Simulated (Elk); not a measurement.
Write the native input for Elk 11.2.3 (patched build) that does the following.

```yaml
Task: single point
Functional: PBEsol
Potentials_or_basis: APW+lo converged
rgkmax: 10
k_mesh: 11 × 11 × 11
Occupations: fermi-dirac, width 0.05 eV
Spin: no spin polarisation
tasks: "[0]"
Muffin-tin_radii: Nb 2.51 bohr
gmaxvr: 20
lmaxapw: 10
lmaxo: 10
nrmtscf: 1.5
nxlo: 2
lorbcnd: yes
nempty: 8
epspot: 1e-06
epsengy: 1e-05
maxscl: 120
tforce: yes
```

Nb:

```
CELL_PARAMETERS angstrom
-1.65481 1.66189 1.66310
1.61189 -1.66978 1.62806
1.70285 1.71781 -1.67098
ATOMIC_POSITIONS crystal
Nb 0.99711 0.99235 0.00528
```

The cell isn't the ideal one: cell strained at random at fixed volume.

These files were run (other wordings do the same):

elk.in

```
tasks
  0

xctype
  22

rgkmax
  10.0

gmaxvr
  20.0

lmaxapw
  10

lmaxo
  10

nrmtscf
  1.5

nxlo
  2

lorbcnd
  .true.

nempty
  8

epspot
  1e-06

epsengy
  1e-05

maxscl
  120

stype
  3

swidth
  0.001837466

tforce
  .true.

sppath
  './'

avec
  -3.12714524720 3.14051883898 3.14280162814
  3.04602686357 -3.15541932947 3.07658373501
  3.21791635187 3.24618854442 -3.15770211863

atoms
  1
  'Nb.in'
  1
  -0.0028920000 -0.0076530000 0.0052760000   0.000 0.000 0.000

ngridk
  11 11 11
```

Nb.in

```
 'Nb'                                       : spsymb
 'niobium'                                  : spname
  -41.0000                                  : spzn
   169357.9704                              : spmass
  0.312348E-06    2.5100    48.5558    600    : rminsp, rmt, rmaxsp, nrmt
  15                                        : nstsp
   1   0   1   2.00000  T                   : nsp, lsp, ksp, occsp, spcore
   2   0   1   2.00000  T
   2   1   1   2.00000  T
   2   1   2   4.00000  T
   3   0   1   2.00000  T
   3   1   1   2.00000  T
   3   1   2   4.00000  T
   3   2   2   4.00000  T
   3   2   3   6.00000  T
   4   0   1   2.00000  F
   4   1   1   2.00000  F
   4   1   2   4.00000  F
   4   2   2   3.00000  F
   4   2   3   1.00000  F
   5   0   1   1.00000  F
   1                                        : apword
    0.1500   0  F                           : apwe0, apwdm, apwve
   0                                        : nlx
   6                                        : nlorb
   0   2                                    : lorbl, lorbord
    0.1500   0  F                           : lorbe0, lorbdm, lorbve
    0.1500   1  F
   1   2                                    : lorbl, lorbord
    0.1500   0  F                           : lorbe0, lorbdm, lorbve
    0.1500   1  F
   2   2                                    : lorbl, lorbord
    0.1500   0  F                           : lorbe0, lorbdm, lorbve
    0.1500   1  F
   0   2                                    : lorbl, lorbord
    0.1500   0  F                           : lorbe0, lorbdm, lorbve
   -2.1446   0  T
   1   2                                    : lorbl, lorbord
    0.1500   0  F                           : lorbe0, lorbdm, lorbve
   -1.2440   0  T
   2   2                                    : lorbl, lorbord
    0.1500   0  F                           : lorbe0, lorbdm, lorbve
   -0.1141   0  T
```

Potentials or basis: APW+lo converged.

Launch:

```console
$ OMP_NUM_THREADS=2 elk
```

It gave:

```yaml
Band_gap_on_the_k_mesh: none (metal or under the smearing width)
Density_of_states_at_the_Fermi_level: 1.73 states/eV per cell
```

Run time: 3.6 min on 2 threads of Arm Neoverse V1, on a shared host, peak memory 0.16 GiB.
